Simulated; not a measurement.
# CsMgAsH12O10: checks on the settings of a gradient run, part 2 of 2

More tests of how the quadrupolar parameters of CsMgAsH12O10 respond to changes of cell, atoms or settings. The cell is a refined structure from the COD. Its positions were relaxed in an earlier run. Planned: a check of n_extra_bands; a check of algorithm.

DFT, PBE, plane-wave PAW, default files, scalar-relativistic, as far as a step names no other. Earlier steps stand in the parts before.

## Step 3: Trying other settings (scf.algorithm = density_mixing)

The input, input.yaml:

```yaml
crystal:
  lattice:
    - [0.0, 5.08045, 5.08045]
    - [5.08045, 0.0, 5.08045]
    - [5.08045, 5.08045, 0.0]
  atoms:
    - { symbol: Cs, position: [0.75, 0.75, 0.75] }
    - { symbol: Mg, position: [0.0, 0.0, 0.0] }
    - { symbol: H, position: [0.8517503627, 0.262055344, 0.262055344] }
    - { symbol: H, position: [0.6241389493, 0.262055344, 0.8517503627] }
    - { symbol: H, position: [0.262055344, 0.8517503627, 0.6241389493] }
    - { symbol: H, position: [0.262055344, 0.6241389493, 0.262055344] }
    - { symbol: H, position: [0.6241389493, 0.262055344, 0.262055344] }
    - { symbol: H, position: [0.262055344, 0.8517503627, 0.262055344] }
    - { symbol: H, position: [0.262055344, 0.6241389493, 0.8517503627] }
    - { symbol: H, position: [0.8517503627, 0.262055344, 0.6241389493] }
    - { symbol: H, position: [0.8517503627, 0.6241389493, 0.262055344] }
    - { symbol: H, position: [0.262055344, 0.262055344, 0.6241389493] }
    - { symbol: H, position: [0.262055344, 0.262055344, 0.8517503627] }
    - { symbol: H, position: [0.6241389493, 0.8517503627, 0.262055344] }
    - { symbol: As, position: [0.25, 0.25, 0.25] }
    - { symbol: O, position: [0.7949526277, 0.2050473723, 0.2050473723] }
    - { symbol: O, position: [0.7949526277, 0.2050473723, 0.7949526277] }
    - { symbol: O, position: [0.2050473723, 0.7949526277, 0.7949526277] }
    - { symbol: O, position: [0.2050473723, 0.7949526277, 0.2050473723] }
    - { symbol: O, position: [0.7949526277, 0.7949526277, 0.2050473723] }
    - { symbol: O, position: [0.2050473723, 0.2050473723, 0.7949526277] }
    - { symbol: O, position: [0.347275381, 0.347275381, 0.347275381] }
    - { symbol: O, position: [0.9581738569, 0.347275381, 0.347275381] }
    - { symbol: O, position: [0.347275381, 0.347275381, 0.9581738569] }
    - { symbol: O, position: [0.347275381, 0.9581738569, 0.347275381] }
kpoints:
  mp_grid: { grid: [3, 3, 3] }
scf:
  occupations: { method: fermi_dirac, width: 0.02 }
  algorithm: density_mixing
hamiltonian:
  xc: pbe
  pseudopotentials: { kind: paw }
output:
  forces: true
  stress: true
  populations: true
  efg:
    quadrupole_moments_barn: { Cs: -0.00343, Mg: 0.1994, H: 0.00285783, As: 0.311, O: -0.02558 }
    contact_densities: true
```

Run with:

```bash
$ dft run input.yaml --threads 1 --pin off --max-ram 3072MiB --backend cpu --events-out ev --progress --plain --runs-dir out
```

Log:

```text
Warning: RAYON_NUM_THREADS=1 ignored (pool sized by the plan → 1); use --threads N
Cs: output.efg is read without spin–orbit coupling, which moves field gradients at and beside such atoms by some per cent and up to a factor of two; PAW files take it under magnetization.noncollinear and magnetization.spin_orbit
Engine: dft, aarch64-unknown-linux-gnu
Pseudopotentials: kind: paw
Pseudopotential: Cs, paw, valence charge 9, recommended cutoff 420 eV (normal), Cs.paw
Pseudopotential: Mg, paw, valence charge 10, recommended cutoff 420 eV (normal), Mg.paw
Pseudopotential: H, paw, valence charge 1, recommended cutoff 420 eV (normal), H.paw
Pseudopotential: As, paw, valence charge 15, recommended cutoff 420 eV (normal), As.paw
Pseudopotential: O, paw, valence charge 6, recommended cutoff 420 eV (normal), O.paw
Functional definition: PBE
  parameter kappa = 0.804
  parameter beta = 0.06672455060314922
  exchange = pbe_x(kappa = kappa, mu = beta*pi^2/3)
  correlation = pbe_c(beta = beta)
Crystal: 25 atoms, lattice volume = 262.263 Å³
Basis set: ecut = 420 eV, 5065 PW (Γ), exchange–correlation on 100×100×100 points (8 copies of the dense FFT grid, shifted against one another)
Bands: 78, of which v1, the nominal top of the filled ones, is band 53 counted from 1 (52 counted from 0)
Symmetry: 24 space group operations
Space group: F-43m (ITA 216), of the structure as read, at distance tolerance 6.4e-5 Å
k-points: 4 of 27 (time reversal used)
Non-local potential: Cs, projectors of the file, l = 0: 3, l = 1: 2, l = 2: 2, l = 3: 2
Non-local potential: Mg, projectors of the file, l = 0: 3, l = 1: 2, l = 2: 1
Non-local potential: H, projectors of the file, l = 0: 2, l = 1: 1
Non-local potential: As, projectors of the file, l = 0: 2, l = 1: 2, l = 2: 3, l = 3: 1
Non-local potential: O, projectors of the file, l = 0: 2, l = 1: 2, l = 2: 1
PAW form: soft (Blöchl's): semilocal exchange-correlation on the pseudo side does not see the compensation charge
PAW one-centre angular grid: Cs, 194 points (default); XC on 64 Gauss nodes
PAW one-centre angular grid: Mg, 110 points (default); XC on 64 Gauss nodes
PAW one-centre angular grid: H, 110 points (default); XC on 64 Gauss nodes
PAW one-centre angular grid: As, 590 points (default); XC on 64 Gauss nodes
PAW one-centre angular grid: O, 110 points (default); XC on 64 Gauss nodes
Initial density: superposition of atomic densities (neutral atoms: chi_scale 0, normalization atom), corrected by the library's trained network
Initial wavefunctions: pseudopotential atomic-orbital guess
Functional: x = pbe(κ = 0.804, μ = 0.2195149727645171), c = pbe(β = 0.06672455060314922)
SCF iter   1: F=—  HF=-18323.516549 eV  |F-HF|=—  |Δ(HF+E_count)|=         —  Δρ=2.42e-3  dr2=1.35e-2  ethr=1.77e-3  ⟨swp⟩=6.0  Hψ=1380  notcnv=0  defer=26
preconditioner: auto → Resta (q_TF=auto, 2.346 Å⁻¹)  ε∞=2.6  [insulator: Δε(μ)=4.411 eV  Ē_g=16.900 eV  σ=0.020 eV  W_gap=1.00  n_scr=58 (ndim 8)  ℏωp=21.5 eV  f_vac=0.166  D(μ)=0.00/eV (n_scr^D=0)  ε∞_Penn≈2.6]
SCF iter   2: F=—  HF=-18323.499035 eV  |F-HF|=—  |Δ(HF+E_count)|=   1.75e-2  Δρ=1.08e-3  dr2=2.67e-3  ethr=1.27e-5  ⟨swp⟩=2.2  Hψ=601  notcnv=0  defer=72
SCF iter   3: F=—  HF=-18323.497905 eV  |F-HF|=—  |Δ(HF+E_count)|=   1.13e-3  Δρ=3.95e-4  dr2=4.26e-4  ethr=2.52e-6  ⟨swp⟩=2.0  Hψ=476  notcnv=0  defer=72
SCF iter   4: F=—  HF=-18323.497904 eV  |F-HF|=—  |Δ(HF+E_count)|=   4.78e-7  Δρ=2.15e-4  dr2=1.21e-4  ethr=4.02e-7  ⟨swp⟩=3.2  Hψ=549  notcnv=0  defer=72
SCF iter   5: F=—  HF=-18323.497896 eV  |F-HF|=—  |Δ(HF+E_count)|=   8.86e-6  Δρ=4.80e-5  dr2=7.73e-6  ethr=1.14e-7  ⟨swp⟩=2.0  Hψ=384  notcnv=0  defer=72
SCF iter   6: F=—  HF=-18323.497831 eV  |F-HF|=—  |Δ(HF+E_count)|=   6.48e-5  Δρ=2.45e-5  dr2=1.30e-6  ethr=7.29e-9  ⟨swp⟩=2.0  Hψ=448  notcnv=0  defer=72
SCF iter   7: F=-18323.497831 eV  HF=-18323.497831 eV  |F-HF|=5.92e-8  |Δ(HF+E_count)|=   2.87e-7  Δρ=4.79e-6  dr2=5.79e-8  ethr=9.43e-11  ⟨swp⟩=14.8  Hψ=2181  notcnv=0
SCF 1 converged in 7 iterations: F = -18323.497831 eV  dr2 = 5.79e-8
SCF converged after 7 iterations
Free energy (F): -18323.497831 eV
Harris-Foulkes:  -18323.497831 eV  (|F-HF|=5.92e-8)
Internal energy: -18323.497831 eV  (E = F + TS)
E sigma→0 (E₀):  -18323.497831 eV
Fermi energy:    3.475767 eV
--- Per-component energies (eV) ---
  E_band       = -1200.500749
  E_kinetic    = 2248.273935
  E_local      = -10908.822562  (includes V_loc(G=0)·N_el)
  E_nonlocal   = -37.581338
  E_hartree    = 4508.836710
  E_xc         = -1126.880820
  E_vxc        = -1322.319520  (∫ρ·V_xc dr)
  E_paw        = -8792.893981  (= ΣΔE_a)
  E_vpaw       = -197.740024  (= ΣTr[D̂ρ^β])
  E_aug_tail   = 0.011394  (compensation charges beyond the density's cutoff)
  E_ewald      = -4214.441169
  E_smearing   = -0.000000  (= −TS)
  E_closure    = 0.000000  (closes the sum)
  Σ components = -18323.497831   (vs F -18323.497831, Δ=0.00e0)
--- Forces (eV/Å), atoms counted from 1 ---
  atom   1  Cs     0.00000000    -0.00000000    -0.00000000
  atom   2  Mg     0.00000000    -0.00000000    -0.00000000
  atom   3  H      0.00617086    -0.00349530    -0.00349530
  atom   4  H     -0.00349530    -0.00617086     0.00349530
  atom   5  H     -0.00617086     0.00349530    -0.00349530
  atom   6  H      0.00349530     0.00617086     0.00349530
  atom   7  H      0.00617086     0.00349530     0.00349530
  atom   8  H     -0.00349530     0.00617086    -0.00349530
  atom   9  H     -0.00617086    -0.00349530     0.00349530
  atom  10  H      0.00349530    -0.00617086    -0.00349530
  atom  11  H      0.00349530    -0.00349530    -0.00617086
  atom  12  H      0.00349530     0.00349530     0.00617086
  atom  13  H     -0.00349530    -0.00349530     0.00617086
  atom  14  H     -0.00349530     0.00349530    -0.00617086
  atom  15  As     0.00000000    -0.00000000     0.00000000
  atom  16  O     -0.01877517    -0.00000000    -0.00000000
  atom  17  O      0.00000000     0.01877517     0.00000000
  atom  18  O      0.01877517    -0.00000000    -0.00000000
  atom  19  O      0.00000000    -0.01877517     0.00000000
  atom  20  O      0.00000000    -0.00000000     0.01877517
  atom  21  O      0.00000000     0.00000000    -0.01877517
  atom  22  O     -0.00797957    -0.00797957    -0.00797957
  atom  23  O     -0.00797957     0.00797957     0.00797957
  atom  24  O      0.00797957     0.00797957    -0.00797957
  atom  25  O      0.00797957    -0.00797957     0.00797957
  max |Σ_I F_I| component: 1.04e-17 eV/Å
--- Stress (GPa, compression-positive) ---
        1.838427      -0.000000      -0.000000
        0.000000       1.838427       0.000000
       -0.000000       0.000000       1.838427
  P = ⅓ Tr σ = 1.8384 GPa (18.384 kbar)
--- PAW observables at the nuclei: V_zz in 10²¹ V/m², potentials from the cell's mean, atoms counted from 1 ---
  atom   1  Cs V_zz =    -0.000000   η = 0.0000   by run symmetry: forbidden   C_q = +0.0000 MHz
            electrostatic potential = -9370.333027 V   contact ρ = 1900598.386602 e/Å³
  atom   2  Mg V_zz =    -0.000000   η = 0.0000   by run symmetry: forbidden   C_q = -0.0000 MHz
            electrostatic potential = -1099.022490 V   contact ρ = 7795.423006 e/Å³
  atom   3  H  V_zz =    +2.744629   η = 0.1593   by run symmetry: allowed   C_q = +0.1897 MHz
            electrostatic potential = -35.667270 V   contact ρ = 2.748177 e/Å³
  atom   4  H  V_zz =    +2.744629   η = 0.1593   by run symmetry: allowed   C_q = +0.1897 MHz
            electrostatic potential = -35.667270 V   contact ρ = 2.748177 e/Å³
  atom   5  H  V_zz =    +2.744629   η = 0.1593   by run symmetry: allowed   C_q = +0.1897 MHz
            electrostatic potential = -35.667270 V   contact ρ = 2.748177 e/Å³
  atom   6  H  V_zz =    +2.744629   η = 0.1593   by run symmetry: allowed   C_q = +0.1897 MHz
            electrostatic potential = -35.667270 V   contact ρ = 2.748177 e/Å³
  atom   7  H  V_zz =    +2.744629   η = 0.1593   by run symmetry: allowed   C_q = +0.1897 MHz
            electrostatic potential = -35.667270 V   contact ρ = 2.748177 e/Å³
  atom   8  H  V_zz =    +2.744629   η = 0.1593   by run symmetry: allowed   C_q = +0.1897 MHz
            electrostatic potential = -35.667270 V   contact ρ = 2.748177 e/Å³
  atom   9  H  V_zz =    +2.744629   η = 0.1593   by run symmetry: allowed   C_q = +0.1897 MHz
            electrostatic potential = -35.667270 V   contact ρ = 2.748177 e/Å³
  atom  10  H  V_zz =    +2.744629   η = 0.1593   by run symmetry: allowed   C_q = +0.1897 MHz
            electrostatic potential = -35.667270 V   contact ρ = 2.748177 e/Å³
  atom  11  H  V_zz =    +2.744629   η = 0.1593   by run symmetry: allowed   C_q = +0.1897 MHz
            electrostatic potential = -35.667270 V   contact ρ = 2.748177 e/Å³
  atom  12  H  V_zz =    +2.744629   η = 0.1593   by run symmetry: allowed   C_q = +0.1897 MHz
            electrostatic potential = -35.667270 V   contact ρ = 2.748177 e/Å³
  atom  13  H  V_zz =    +2.744629   η = 0.1593   by run symmetry: allowed   C_q = +0.1897 MHz
            electrostatic potential = -35.667270 V   contact ρ = 2.748177 e/Å³
  atom  14  H  V_zz =    +2.744629   η = 0.1593   by run symmetry: allowed   C_q = +0.1897 MHz
            electrostatic potential = -35.667270 V   contact ρ = 2.748177 e/Å³
  atom  15  As V_zz =    -0.000000   η = 0.0000   by run symmetry: forbidden   C_q = -0.0000 MHz
            electrostatic potential = -4507.064167 V   contact ρ = 235457.234719 e/Å³
  atom  16  O  V_zz =   -12.312898   η = 0.7548   by run symmetry: allowed   C_q = +7.6158 MHz
            electrostatic potential = -617.586933 V   contact ρ = 2153.862988 e/Å³
  atom  17  O  V_zz =   -12.312898   η = 0.7548   by run symmetry: allowed   C_q = +7.6158 MHz
            electrostatic potential = -617.586933 V   contact ρ = 2153.862988 e/Å³
  atom  18  O  V_zz =   -12.312898   η = 0.7548   by run symmetry: allowed   C_q = +7.6158 MHz
            electrostatic potential = -617.586933 V   contact ρ = 2153.862988 e/Å³
  atom  19  O  V_zz =   -12.312898   η = 0.7548   by run symmetry: allowed   C_q = +7.6158 MHz
            electrostatic potential = -617.586933 V   contact ρ = 2153.862988 e/Å³
  atom  20  O  V_zz =   -12.312898   η = 0.7548   by run symmetry: allowed   C_q = +7.6158 MHz
            electrostatic potential = -617.586933 V   contact ρ = 2153.862988 e/Å³
  atom  21  O  V_zz =   -12.312898   η = 0.7548   by run symmetry: allowed   C_q = +7.6158 MHz
            electrostatic potential = -617.586933 V   contact ρ = 2153.862988 e/Å³
  atom  22  O  V_zz =   +12.516978   η = 0.0000   by run symmetry: allowed   C_q = -7.7420 MHz
            electrostatic potential = -617.920420 V   contact ρ = 2158.329979 e/Å³
  atom  23  O  V_zz =   +12.516978   η = 0.0000   by run symmetry: allowed   C_q = -7.7420 MHz
            electrostatic potential = -617.920420 V   contact ρ = 2158.329979 e/Å³
  atom  24  O  V_zz =   +12.516978   η = 0.0000   by run symmetry: allowed   C_q = -7.7420 MHz
            electrostatic potential = -617.920420 V   contact ρ = 2158.329979 e/Å³
  atom  25  O  V_zz =   +12.516978   η = 0.0000   by run symmetry: allowed   C_q = -7.7420 MHz
            electrostatic potential = -617.920420 V   contact ρ = 2158.329979 e/Å³
--- Band table (eV) ---
  k-point 0: bands = ["-70.5650", "-37.3244", "-37.3244", "-37.3244", "-33.8758", "-33.8758", "-33.8758", "-33.7827", "-33.7827", "-18.0006", "-17.8227", "-17.0160", "-17.0160", "-17.0160", "-16.8514", "-16.8514", "-16.6625", "-15.2808", "-15.2808", "-15.2808", "-6.4447", "-5.2780", "-5.2780", "-5.2780", "-5.0880", "-5.0880", "-5.0880", "-4.7598", "-4.7598", "-4.7598", "-3.1763", "-3.1763", "-3.1763", "-3.0256", "-2.0356", "-2.0356", "-1.5802", "-1.5802", "-1.5802", "0.0652", "0.0652", "0.2100", "0.2100", "0.2100", "0.4621", "0.4621", "0.4621", "0.8148", "0.8148", "0.8148", "1.2096", "1.2096", "1.2096", "5.6482", "8.3875", "8.7371", "8.7371", "8.7371", "9.0396", "9.0396", "9.8885", "10.1098", "10.1098", "10.1098", "11.4291", "11.4291", "11.4291", "11.6717", "12.2128", "12.2128", "12.2128", "13.6988", "14.1078", "14.1078", "14.1078", "14.2737", "14.2737", "15.0549"]
  k-point 1: bands = ["-70.5650", "-37.3244", "-37.3244", "-37.3244", "-33.8758", "-33.8758", "-33.8758", "-33.7827", "-33.7827", "-17.9414", "-17.7662", "-17.1436", "-16.9817", "-16.9817", "-16.8984", "-16.8984", "-16.7806", "-15.2605", "-15.2605", "-15.1239", "-6.6276", "-5.4766", "-5.4766", "-5.1006", "-5.0858", "-5.0267", "-5.0267", "-4.7503", "-4.7503", "-4.7157", "-3.2950", "-2.9208", "-2.9208", "-2.8465", "-2.2035", "-2.2035", "-1.5589", "-1.3996", "-1.3996", "-0.2186", "-0.1243", "-0.1243", "0.3745", "0.3745", "0.4802", "0.4802", "0.4950", "0.7248", "0.7248", "0.7614", "1.1038", "1.1038", "1.2593", "6.3355", "8.0881", "8.8628", "8.9045", "8.9045", "9.3340", "9.3340", "9.9785", "10.0343", "10.0343", "10.2109", "10.5154", "11.3456", "11.3456", "12.1322", "12.3863", "12.3863", "12.9033", "13.4979", "13.4979", "13.5405", "14.1022", "14.1022", "14.3301", "14.6679"]
  k-point 2: bands = ["-70.5650", "-37.3244", "-37.3244", "-37.3244", "-33.8758", "-33.8758", "-33.8758", "-33.7827", "-33.7827", "-17.9346", "-17.7193", "-17.0926", "-17.0319", "-17.0319", "-17.0304", "-16.8498", "-16.7463", "-15.2532", "-15.2532", "-15.0798", "-6.6719", "-5.5575", "-5.5575", "-5.1595", "-5.0076", "-5.0076", "-4.9028", "-4.7379", "-4.7379", "-4.7158", "-3.3458", "-3.1622", "-2.7209", "-2.7209", "-2.1080", "-1.9299", "-1.7301", "-1.7301", "-1.1625", "-0.4052", "0.0244", "0.0244", "0.0923", "0.1758", "0.4970", "0.5262", "0.5262", "0.7697", "0.7697", "0.8281", "1.0401", "1.1487", "1.1487", "6.5429", "8.2898", "8.6471", "9.1449", "9.1449", "9.1489", "9.3351", "9.8088", "9.9113", "9.9113", "10.6640", "10.7526", "11.1542", "11.1542", "11.7061", "12.4936", "12.8553", "12.8553", "13.3294", "13.7034", "13.7515", "13.8780", "13.8780", "14.3187", "14.5304"]
  k-point 3: bands = ["-70.5650", "-37.3244", "-37.3244", "-37.3244", "-33.8758", "-33.8758", "-33.8758", "-33.7827", "-33.7827", "-17.9225", "-17.6632", "-17.1860", "-17.1282", "-16.9942", "-16.9369", "-16.8929", "-16.7557", "-15.2476", "-15.2468", "-15.0345", "-6.7185", "-5.6288", "-5.5771", "-5.1569", "-5.0690", "-4.9900", "-4.7951", "-4.7367", "-4.7233", "-4.7111", "-3.4149", "-3.0058", "-2.6519", "-2.5608", "-2.3543", "-2.0683", "-1.8040", "-1.4008", "-1.1199", "-0.4984", "-0.1502", "-0.0270", "0.0769", "0.3248", "0.4711", "0.5296", "0.6301", "0.6856", "0.7126", "0.8204", "1.0249", "1.0602", "1.2034", "6.8854", "7.9902", "8.7445", "9.1340", "9.1787", "9.4022", "9.5476", "9.7845", "9.8030", "10.0112", "10.2882", "10.7350", "11.1180", "11.3865", "11.9461", "12.4960", "12.6168", "12.8527", "13.2191", "13.2532", "13.3787", "14.0641", "14.0806", "14.3341", "14.6607"]
--- Löwdin populations: 25 sites ---
  site symbol       q [e]
     0     Cs      8.1301
     1     Mg      8.3884
     2      H      0.6306
     3      H      0.6306
     4      H      0.6306
     5      H      0.6306
     6      H      0.6306
     7      H      0.6306
     8      H      0.6306
     9      H      0.6306
    10      H      0.6306
    11      H      0.6306
    12      H      0.6306
    13      H      0.6306
    14     As     13.1472
    15      O      6.8081
    16      O      6.8081
    17      O      6.8081
    18      O      6.8081
    19      O      6.8081
    20      O      6.8081
    21      O      6.7701
    22      O      6.7701
    23      O      6.7701
    24      O      6.7701
  spilling = 0.007907 (of n_electrons = 106.000000)
```

Run time: 11 s. Hardware: 1 thread of Arm Neoverse V2, shared host; peak memory 0.55 GiB.

State: gap on the mesh 4.39 eV, largest force 0.019 eV/Å, pressure 1.8 GPa.

What changed since step 1 (V_zz in 10²¹ V/m²):

| site | atoms | V_zz, PBE relaxed | V_zz, algorithm density_mixing | η, PBE relaxed | η, algorithm density_mixing |
| --- | --- | --- | --- | --- | --- |
| Cs | 1 | 0.00 | 0.00 | – | – |
| Mg | 2 | 0.00 | 0.00 | – | – |
| H | 3, 4, 5, … | 2.74 | 2.74 | 0.16 | 0.16 |
| As | 15 | 0.00 | 0.00 | – | – |
| O16 | 16, 17, 18, … | -12.31 | -12.31 | 0.75 | 0.75 |
| O22 | 22, 23, 24, … | 12.52 | 12.52 | 0.00 | 0.00 |

The sizes of the gradients above 0.15 moved by less than 0.1 % at any site. The free energy stayed within 0.1 meV/atom.

## Step 4: Summary of results

What follows sums up all 2 parts.

| quantity | value |
| --- | --- |
| state (step 1) | gap on the mesh 4.39 eV, largest force 0.019 eV/Å, pressure 1.8 GPa |
| V_zz by site, step 1 (10²¹ V/m²) | Cs 0.00, Mg 0.00, H 2.74, As 0.00, O16 -12.31, O22 12.52 |
| largest C_Q in size, step 1 | 7.74 MHz, ¹⁷O at O22 |
| step 2 (scf.n_extra_bands = 32) against step 1 | less than 0.1 % at any site |
| step 3 (scf.algorithm = density_mixing) against step 1 | less than 0.1 % at any site |

**Reading.** The largest gradient sits at O22 (1 As at 1.71 Å; also 3 H at 1.63 Å). At Cs, Mg, As the site symmetry forces it to zero. The lattice is static: at room temperature water may turn and average the couplings of its hydrogen. The gap, too, lacks spin–orbit coupling.

These are semilocal Kohn-Sham gaps, which aren't the measured quantity. Such gaps usually fall short of the measured ones.
